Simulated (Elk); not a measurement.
## RaF2 under changes of volume

One of the cells (21.950 Å³/atom); the others are scaled copies at fixed shape and fractional positions:

```xyz
3
Lattice="0.0000 3.2051 3.2051 3.2051 0.0000 3.2051 3.2051 3.2051 0.0000" Properties=species:S:1:pos:R:3 pbc="T T T"
Ra    0.0000    0.0000    0.0000
F     4.8076    4.8076    4.8076
F     1.6025    1.6025    1.6025
```

| Property | Result |
| --- | --- |
| Program | Elk 11.2.3 (patched build) |
| Functional | PBE |
| Potentials or basis | APW+lo converged |
| rgkmax | 10 |
| k mesh | 7 × 7 × 7 |
| Occupations | fermi-dirac, width 0.05 eV |
| Spin | no spin polarisation |

```csv
volume (Å³/atom),energy over the lowest point (meV/atom),gap on the mesh (eV)
20.659,20.39,6.23
21.089,10.47,6.16
21.519,4.02,6.09
21.950,?,?
22.380,0.00,5.94
22.810,1.81,5.87
```

**Question.** What does the run at 21.950 Å³/atom give?

**Answer.** Energy over the lowest point 0.64 meV/atom; gap on the mesh 6.02 eV.

Worked out: A Birch-Murnaghan fit of order 3 (a polynomial in V^(-2/3)) to the other rows has its minimum at 22.27 Å³/atom with B0 = V·E''(V) = 48 GPa and B' = 5.0. It gives 0.63 meV/atom at 21.950 Å³/atom, against the run's 0.64. A straight line through the other rows of the gap, of slope -3.66 eV per unit of ln V, gives 6.01 eV, against the run's 6.02.

Energies are extrapolated to zero smearing.

Caveats: spin-orbit coupling is left out, which moves the levels of the heavy elements; an odd mesh through Γ misses points on the zone boundary, where band edges often lie.

Timing: 6 timed runs behind this (PBE equation of state; inputs of 3 atoms) took 82 to 87 s of wall time each (median 84 s), on 4 threads of Arm Neoverse N1. Launch command: `OMP_NUM_THREADS=4 elk`. The hosts were shared with other jobs.
